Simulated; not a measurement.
The system is Tl.

```
Tl
1.0
     3.50864    0.00000    0.00000
    -1.75432    3.03857    0.00000
     0.00000    0.00000   11.26560
Tl
4
Direct
  0.66667 0.33333 0.75000
  0.00000 0.00000 0.50000
  0.33333 0.66667 0.25000
  0.00000 0.00000 0.00000
```

Base run:

| Quantity | Value |
| --- | --- |
| Program | unnamed code |
| Functional | PBEsol |
| Potentials or basis | all-electron LAPW, scalar-relativistic |
| Cutoff | 147 eV (chosen from the basis error) |
| Basis error allowed | 0.002 eV/atom |
| k mesh | 9 × 9 × 3 |
| Occupations | fermi-dirac, width 0.05 eV |
| Spin | no spin polarisation |

Its results: pressure -1.7 GPa.

Problem. After a change of settings the same cell gave: pressure -3.3 GPa. Which change was it?
A. functional from PBEsol to LDA
B. functional from PBEsol to r2SCAN
C. functional from PBEsol to PBE

Solution. A.

LDA binds more tightly than PBEsol, so the same cell stands under less pressure.

Run times: 4 timed runs behind this (inputs of 4 atoms) needed 23 to 29 s of wall time each, on 2 threads of AMD EPYC 7R13 (Zen 3). The hosts were shared with other jobs. The program was a development build.
